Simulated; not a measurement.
# TiSe2 (P-3m1): settings compared

The runs below take TiSe2 through relaxation of the atoms, relaxation of cell and atoms, with PBE, PBEsol.

The COD entry that gives the cell may itself be a prediction, so a difference from it is no test against experiment.

All numbers are computed with an electronic-structure code; they aren't measurements. Logs are shortened: lines on timing, memory, paths and dates and some standing lists are left out, and cuts for length are marked.

## (1) Starting point

It takes space group P-3m1 (No. 164, trigonal). The conventional cell has a = 3.536 Å, b = 3.536 Å, c = 6.004 Å, α = 90.00°, β = 90.00°, γ = 120.00°. Around Se (site symmetry 3m) lie 3 Ti at 2.55 Å. Ti (site symmetry -3m) is surrounded by 6 Se at 2.55 Å.

## (2) Relaxation of the atoms, PBE (strained by -2 %)

Contents of input.yaml:

```yaml
crystal:
  lattice:
    - [3.536, 0.0, 0.0]
    - [-1.768, 3.0622658278, 0.0]
    - [0.0, 0.0, 5.88392]
  atoms:
    - { symbol: Se, position: [0.6666666667, 0.3333333333, 0.7448] }
    - { symbol: Se, position: [0.3333333333, 0.6666666667, 0.2552] }
    - { symbol: Ti, position: [0.0, 0.0, 0.0] }
hamiltonian:
  xc: pbe
  pseudopotentials: { kind: paw }
kpoints:
  mp_grid: { grid: [9, 9, 5] }
scf:
  occupations: { method: fermi_dirac, width: 0.05 }
output:
  forces: true
  stress: true
  eigenvalues: true
relax:
  f_tol: 0.01
  max_steps: 40
```

Potentials or basis: built-in PAW.

Launch:

```console
$ dft run input.yaml --threads 2 --pin off --max-ram 5632MiB --backend cpu --events-out ev --progress --plain --runs-dir out
```

Log:

```text
Warning: output.stress: scf.convergence.dr2_threshold = 1e-7 eV (the SCF's general default) is looser than the 3e-10 eV advised for a printed stress (1e-10 eV for each atom of the cell: 3). What an SCF threshold leaves in a stress goes as its square root, and in the free energy as the threshold itself, and one threshold admits the most on a small cell: of the crystals measured, under no hybrid functional and no lock of the moments, on runs that ended without the residual-converged pass, on stresses that held no estimate of that error, the worst erred by over 100 MPa in a component at 1e-7 eV an atom and by under 5 at 1e-10. Every solve of this run answers to scf.convergence.dr2_threshold, and the tensor of one is reported: a single SCF on the reported geometry and on this run's grids (its basis.xc_grid and basis.ecutrho_ratio typed), with scf.convergence.dr2_threshold at 3e-10 eV or tighter, prints it and tightens no other solve. Else set scf.convergence.dr2_threshold to 3e-10 eV or tighter. The threshold is an SCF's pass mark: one that does not reach it within its budget of iterations ends unconverged, or closes short of it on a stop that the run arms, and scf.convergence.dr2_threshold's page says what that costs each kind of run
Warning: RAYON_NUM_THREADS=2 ignored (pool sized by the plan → 2); use --threads N
Engine: dft, aarch64-unknown-linux-gnu
Pseudopotentials: kind: paw
Pseudopotential: Se, paw, valence charge 16, recommended cutoff 420 eV (normal), Se.paw
Pseudopotential: Ti, paw, valence charge 12, recommended cutoff 420 eV (normal), Ti.paw
Functional definition: PBE
  parameter kappa = 0.804
  parameter beta = 0.06672455060314922
  exchange = pbe_x(kappa = kappa, mu = beta*pi^2/3)
  correlation = pbe_c(beta = beta)
Crystal: 3 atoms, lattice volume = 63.712 Å³
Basis set: ecut = 420 eV, 1249 PW (Γ), exchange–correlation on 48×48×80 points (8 copies of the dense FFT grid, shifted against one another)
Bands: 27, of which v1, the nominal top of the filled ones, is band 22 counted from 1 (21 counted from 0)
Symmetry: 12 space group operations
Space group: P-3m1 (ITA 164), of the structure as read, at distance tolerance 4.0e-5 Å
k-points: 50 of 405
Non-local potential: Se, projectors of the file, l = 0: 2, l = 1: 2, l = 2: 3, l = 3: 1
Non-local potential: Ti, projectors of the file, l = 0: 3, l = 1: 2, l = 2: 3, l = 3: 1
PAW form: soft (Blöchl's): semilocal exchange-correlation on the pseudo side does not see the compensation charge
PAW one-centre angular grid: Se, 590 points (default); XC on 64 Gauss nodes
PAW one-centre angular grid: Ti, 590 points (default); XC on 64 Gauss nodes
Initial density: superposition of atomic densities (neutral atoms: chi_scale 0, normalization atom), corrected by the library's trained network
Initial wavefunctions: pseudopotential atomic-orbital guess
Functional: x = pbe(κ = 0.804, μ = 0.2195149727645171), c = pbe(β = 0.06672455060314922)
SCF iter   1: F=—  HF=-13441.147241 eV  |F-HF|=—  |Δ(HF+E_count)|=         —  Δρ=2.34e-3  dr2=7.49e-3  ethr=1.77e-3  ⟨swp⟩=5.7  Hψ=5134  notcnv=0
preconditioner: auto → LDOS  [metal: Δε(μ)=0.060 eV  Ē_g=7.283 eV  σ=0.050 eV  W_gap=0.29  n_scr=22 (ndim 8)  ℏωp=18.6 eV  f_vac=0.027  D(μ)=0.75/eV (n_scr^D=2)  β→1.0]
SCF iter   2: F=—  HF=-13441.150263 eV  |F-HF|=—  |Δ(HF+E_count)|=   3.02e-3  Δρ=4.26e-3  dr2=2.59e-2  ethr=1.70e-5  ⟨swp⟩=2.0  Hψ=2314  notcnv=0
SCF iter   3: F=—  HF=-13441.147449 eV  |F-HF|=—  |Δ(HF+E_count)|=   2.81e-3  Δρ=5.21e-4  dr2=2.92e-4  ethr=1.70e-5  ⟨swp⟩=2.0  Hψ=1898  notcnv=0
SCF iter   4: F=—  HF=-13441.147439 eV  |F-HF|=—  |Δ(HF+E_count)|=   1.06e-5  Δρ=3.75e-5  dr2=6.37e-7  ethr=6.64e-7  ⟨swp⟩=2.2  Hψ=1885  notcnv=0
iter 5 did not close the SCF: its close was put off for the readings that it lacked (scf_convergence_deferred on its scf_iter line)
SCF iter   5: F=-13441.147439 eV  HF=-13441.147439 eV  |F-HF|=2.13e-7  |Δ(HF+E_count)|=   4.22e-7  Δρ=1.27e-5  dr2=1.22e-7  ethr=1.45e-9  ⟨swp⟩=2.0  Hψ=2402  notcnv=0
SCF iter   6: F=-13441.147439 eV  HF=-13441.147439 eV  |F-HF|=5.66e-9  |Δ(HF+E_count)|=   7.12e-8  Δρ=2.64e-6  dr2=7.83e-9  ethr=2.78e-10  ⟨swp⟩=1.9  Hψ=4362  notcnv=0
SCF 1 converged in 6 iterations: F = -13441.147439 eV  dr2 = 7.83e-9
relax step   1: F+E_penalty+E_count = -13441.14743905 eV  Δ(F+E_penalty+E_count) = +0.000e0 eV  max|allowed force component| = 3.789e-1 eV/Å  Δτ_max = 0.0000 Å  (6 SCF iters, dr2 threshold 2.50e-6 eV, accepted)
Initial density: handed on by an earlier stage of this run
Initial wavefunctions: those handed on with the density
iter 1 solved again at ethr=1.69e-5 eV; its pass at ethr=3.10e-3 eV (dr2=7.42e-3 eV) is discarded
SCF iter   1: F=—  HF=-13441.152376 eV  |F-HF|=—  |Δ(HF+E_count)|=         —  Δρ=3.78e-3  dr2=7.68e-3  ethr=1.69e-5  ⟨swp⟩=1.5  Hψ=4734  notcnv=0
preconditioner: auto → LDOS  [metal: Δε(μ)=0.044 eV  Ē_g=7.144 eV  σ=0.050 eV  W_gap=0.22  n_scr=22 (ndim 8)  ℏωp=18.6 eV  f_vac=0.019  D(μ)=0.77/eV (n_scr^D=2)  β→1.0]
SCF iter   2: F=—  HF=-13441.152692 eV  |F-HF|=—  |Δ(HF+E_count)|=   3.16e-4  Δρ=2.39e-3  dr2=8.51e-3  ethr=1.69e-5  ⟨swp⟩=2.0  Hψ=2650  notcnv=0
SCF iter   3: F=—  HF=-13441.150380 eV  |F-HF|=—  |Δ(HF+E_count)|=   2.31e-3  Δρ=5.28e-4  dr2=8.41e-4  ethr=1.69e-5  ⟨swp⟩=2.1  Hψ=2064  notcnv=0
SCF iter   4: F=—  HF=-13441.150247 eV  |F-HF|=—  |Δ(HF+E_count)|=   1.33e-4  Δρ=3.63e-4  dr2=1.34e-4  ethr=1.91e-6  ⟨swp⟩=2.0  Hψ=1642  notcnv=0
SCF iter   5: F=-13441.150230 eV  HF=-13441.150231 eV  |F-HF|=1.25e-6  |Δ(HF+E_count)|=   1.57e-5  Δρ=5.32e-5  dr2=1.78e-6  ethr=2.04e-8  ⟨swp⟩=4.1  Hψ=6069  notcnv=0
SCF 2 converged in 5 iterations: F = -13441.150230 eV  dr2 = 1.78e-6
relax step   2: F+E_penalty+E_count = -13441.15022980 eV  Δ(F+E_penalty+E_count) = -2.791e-3 eV  max|allowed force component| = 3.246e-1 eV/Å  Δτ_max = 0.0597 Å  (5 SCF iters, dr2 threshold 8.97e-6 eV, accepted)
SCF iter   1: F=—  HF=-13441.159830 eV  |F-HF|=—  |Δ(HF+E_count)|=         —  Δρ=1.88e-3  dr2=1.94e-3  ethr=4.22e-5  ⟨swp⟩=3.0  Hψ=2864  notcnv=0
preconditioner: auto → LDOS  [metal: Δε(μ)=0.051 eV  Ē_g=7.192 eV  σ=0.050 eV  W_gap=0.25  n_scr=22 (ndim 8)  ℏωp=18.6 eV  f_vac=0.025  D(μ)=0.75/eV (n_scr^D=2)  β→1.0]
SCF iter   2: F=—  HF=-13441.159998 eV  |F-HF|=—  |Δ(HF+E_count)|=   1.68e-4  Δρ=1.21e-3  dr2=2.29e-3  ethr=4.41e-6  ⟨swp⟩=2.0  Hψ=3050  notcnv=0
SCF iter   3: F=—  HF=-13441.159384 eV  |F-HF|=—  |Δ(HF+E_count)|=   6.15e-4  Δρ=2.64e-4  dr2=2.01e-4  ethr=4.41e-6  ⟨swp⟩=2.1  Hψ=2025  notcnv=0
SCF iter   4: F=—  HF=-13441.159350 eV  |F-HF|=—  |Δ(HF+E_count)|=   3.32e-5  Δρ=1.73e-4  dr2=3.02e-5  ethr=4.58e-7  ⟨swp⟩=2.0  Hψ=1645  notcnv=0
SCF iter   5: F=-13441.159346 eV  HF=-13441.159347 eV  |F-HF|=3.23e-7  |Δ(HF+E_count)|=   3.63e-6  Δρ=2.78e-5  dr2=4.76e-7  ethr=1.50e-8  ⟨swp⟩=3.2  Hψ=4698  notcnv=0
SCF 3 converged in 5 iterations: F = -13441.159346 eV  dr2 = 4.76e-7
relax step   3: F+E_penalty+E_count = -13441.15934643 eV  Δ(F+E_penalty+E_count) = -9.117e-3 eV  max|allowed force component| = 1.586e-2 eV/Å  Δτ_max = 0.0294 Å  (5 SCF iters, dr2 threshold 6.59e-6 eV, accepted)
iter 1 solved again at ethr=1.09e-9 eV; its pass at ethr=3.10e-3 eV (dr2=4.81e-7 eV) is discarded
SCF iter   1: F=—  HF=-13441.159287 eV  |F-HF|=—  |Δ(HF+E_count)|=         —  Δρ=2.80e-5  dr2=4.81e-7  ethr=1.09e-9  ⟨swp⟩=1.0  Hψ=3900  notcnv=0
preconditioner: auto → LDOS  [metal: Δε(μ)=0.051 eV  Ē_g=7.195 eV  σ=0.050 eV  W_gap=0.25  n_scr=22 (ndim 8)  ℏωp=18.6 eV  f_vac=0.023  D(μ)=0.75/eV (n_scr^D=2)  β→1.0]
SCF iter   2: F=—  HF=-13441.159347 eV  |F-HF|=—  |Δ(HF+E_count)|=   5.97e-5  Δρ=4.31e-5  dr2=1.68e-6  ethr=1.09e-9  ⟨swp⟩=2.0  Hψ=2473  notcnv=0
SCF iter   3: F=—  HF=-13441.159347 eV  |F-HF|=—  |Δ(HF+E_count)|=   3.03e-7  Δρ=9.44e-6  dr2=1.36e-7  ethr=1.09e-9  ⟨swp⟩=2.1  Hψ=2472  notcnv=0
SCF iter   4: F=-13441.159347 eV  HF=-13441.159347 eV  |F-HF|=7.69e-9  |Δ(HF+E_count)|=   1.17e-8  Δρ=1.98e-6  dr2=9.18e-9  ethr=2.27e-10  ⟨swp⟩=4.0  Hψ=4020  notcnv=0
SCF 4 converged in 4 iterations: F = -13441.159347 eV  dr2 = 9.18e-9
relax step   4: F+E_penalty+E_count = -13441.15934673 eV  Δ(F+E_penalty+E_count) = -2.985e-7 eV  max|allowed force component| = 1.556e-2 eV/Å  Δτ_max = 0.0000 Å  (4 SCF iters, accepted)
SCF iter   1: F=—  HF=-13441.159308 eV  |F-HF|=—  |Δ(HF+E_count)|=         —  Δρ=8.38e-5  dr2=3.85e-6  ethr=8.67e-8  ⟨swp⟩=2.0  Hψ=2562  notcnv=0
preconditioner: auto → LDOS  [metal: Δε(μ)=0.051 eV  Ē_g=7.192 eV  σ=0.050 eV  W_gap=0.25  n_scr=22 (ndim 8)  ℏωp=18.6 eV  f_vac=0.022  D(μ)=0.75/eV (n_scr^D=2)  β→1.0]
SCF iter   2: F=—  HF=-13441.159368 eV  |F-HF|=—  |Δ(HF+E_count)|=   6.03e-5  Δρ=5.49e-5  dr2=4.25e-6  ethr=8.76e-9  ⟨swp⟩=2.0  Hψ=2807  notcnv=0
SCF iter   3: F=—  HF=-13441.159367 eV  |F-HF|=—  |Δ(HF+E_count)|=   1.21e-6  Δρ=1.03e-5  dr2=3.07e-7  ethr=8.76e-9  ⟨swp⟩=2.2  Hψ=1909  notcnv=0
SCF iter   4: F=-13441.159367 eV  HF=-13441.159367 eV  |F-HF|=4.13e-8  |Δ(HF+E_count)|=   6.16e-8  Δρ=6.46e-6  dr2=4.46e-8  ethr=2.27e-10  ⟨swp⟩=4.4  Hψ=4386  notcnv=0
SCF 5 converged in 4 iterations: F = -13441.159367 eV  dr2 = 4.46e-8
relax step   5: F+E_penalty+E_count = -13441.15936713 eV  Δ(F+E_penalty+E_count) = -2.040e-5 eV  max|allowed force component| = 1.819e-4 eV/Å  Δτ_max = 0.0013 Å  (4 SCF iters, accepted)
SCF converged after 4 iterations
Free energy (F): -13441.159367 eV
Harris-Foulkes:  -13441.159367 eV  (|F-HF|=4.13e-8)
Internal energy: -13441.153188 eV  (E = F + TS)
E sigma→0 (E₀):  -13441.156277 eV
Entropy (-TS):   -0.006180 eV (-2.060 meV/atom)
Fermi energy:    9.987456 eV
--- Per-component energies (eV) ---
  E_band       = -909.120131
  E_kinetic    = 509.698579
  E_local      = -5648.946079  (includes V_loc(G=0)·N_el)
  E_nonlocal   = -1184.962284
  E_hartree    = 2733.009071
  E_xc         = -307.112259
  E_vxc        = -319.949117  (∫ρ·V_xc dr)
  E_paw        = -4869.017158  (= ΣΔE_a)
  E_vpaw       = 269.018358  (= ΣTr[D̂ρ^β])
  E_aug_tail   = -0.001083  (compensation charges beyond the density's cutoff)
  E_ewald      = -4673.821974
  E_smearing   = -0.006180  (= −TS)
  E_closure    = 0.000000  (closes the sum)
  Σ components = -13441.159367   (vs F -13441.159367, Δ=0.00e0)
--- Forces (eV/Å), atoms counted from 1 ---
  atom   1  Se     0.00000000     0.00000000    -0.00018193
  atom   2  Se    -0.00000000    -0.00000000     0.00018193
  atom   3  Ti     0.00000000    -0.00000000     0.00000000
  max |Σ_I F_I| component: 2.24e-30 eV/Å
--- Stress (GPa, compression-positive) ---
        1.106300       0.000000      -0.000000
        0.000000       1.106300      -0.000000
       -0.000000      -0.000000       2.810361
  P = ⅓ Tr σ = 1.6743 GPa (16.743 kbar)
--- Band table (eV; the first three rows and the last of 50) ---
  k-point 0: bands = ["-47.5975", "-37.3426", "-37.3426", "-37.3425", "-37.3425", "-37.3356", "-37.3356", "-37.3351", "-37.3351", "-37.3322", "-37.3318", "-23.8277", "-23.8177", "-23.8177", "-4.0597", "-2.5146", "4.5176", "7.6484", "7.6484", "10.3357", "10.4452", "10.4452", "10.4521", "10.4521", "10.6343", "13.2336", "13.2336"]
  k-point 1: bands = ["-47.5975", "-37.3429", "-37.3429", "-37.3423", "-37.3423", "-37.3356", "-37.3356", "-37.3351", "-37.3351", "-37.3322", "-37.3318", "-23.8278", "-23.8177", "-23.8177", "-3.9515", "-2.7007", "4.9258", "7.6727", "7.6727", "9.2428", "10.3463", "10.3463", "10.4432", "10.4432", "11.0630", "13.3751", "13.3751"]
  k-point 2: bands = ["-47.5975", "-37.3431", "-37.3431", "-37.3421", "-37.3421", "-37.3355", "-37.3355", "-37.3351", "-37.3351", "-37.3321", "-37.3319", "-23.8278", "-23.8177", "-23.8177", "-3.6667", "-3.1035", "5.9447", "7.7141", "7.7141", "7.7450", "10.1959", "10.1959", "10.4295", "10.4295", "11.2144", "13.5994", "13.5994"]
  k-point 49: bands = ["-47.5895", "-37.3426", "-37.3420", "-37.3420", "-37.3409", "-37.3354", "-37.3354", "-37.3353", "-37.3350", "-37.3310", "-37.3310", "-23.8793", "-23.8793", "-23.8049", "-2.2510", "-2.2510", "5.6507", "5.6507", "6.0938", "6.8871", "7.8881", "7.8881", "11.0961", "11.2550", "11.2550", "13.3548", "13.3548"]
--- Relaxed structure (5 steps of the walk, 5 accepted, 0 SCFs on fresh bases) ---
  F+E_penalty+E_count = -13441.15936713 eV   max|allowed force component| = 1.819e-4 eV/Å
  atoms:
    - { symbol: Se, position: [0.6666666666666665, 0.33333333333333326, 0.7394218888462001] }
    - { symbol: Se, position: [0.33333333333333326, 0.6666666666666665, 0.2605781111538] }
    - { symbol: Ti, position: [-9.022406461359614e-35, -3.1358808264723097e-34, 0.0] }
```

Run time: 17 s. Hardware: 2 threads of Arm Neoverse N1, shared host; peak memory 0.39 GiB.

Results:

```
Free energy               : -13441.1594 eV
Energy gained by relaxing : 4.0 meV/atom
Ionic steps               : 5
Pressure after relaxing   : 1.7 GPa
Band gap on the k mesh    : none (metal or under the smearing width)
```

Stress tensor (GPa, compression positive):
```
1.11 0.00 0.00
0.00 1.11 0.00
0.00 0.00 2.81
```

Step by step:
```
step  energy change (eV)  largest force (eV/Å)
   1              0.0000                0.3789
   2             -0.0028                0.3246
   3             -0.0119                0.0159
   4             -0.0119                0.0156
   5             -0.0119                0.0002
```

Final structure:
```cif
data_structure
_symmetry_space_group_name_H-M 'P 1'
_symmetry_Int_Tables_number 1
_cell_length_a 3.5360
_cell_length_b 3.5360
_cell_length_c 5.8839
_cell_angle_alpha 90.000
_cell_angle_beta 90.000
_cell_angle_gamma 120.000
_cell_volume 63.71
loop_
_atom_site_label
_atom_site_type_symbol
_atom_site_fract_x
_atom_site_fract_y
_atom_site_fract_z
_atom_site_occupancy
Se1 Se 0.66667 0.33333 0.73942 1
Se2 Se 0.33333 0.66667 0.26058 1
Ti1 Ti 0.00000 0.00000 0.00000 1
```

Caveat: this functional lacks dispersion, which binds the layers, so the pressure and a relaxed spacing across them are unreliable; the thresholds are loose for stress.

(Continued in part 2 of 3.)
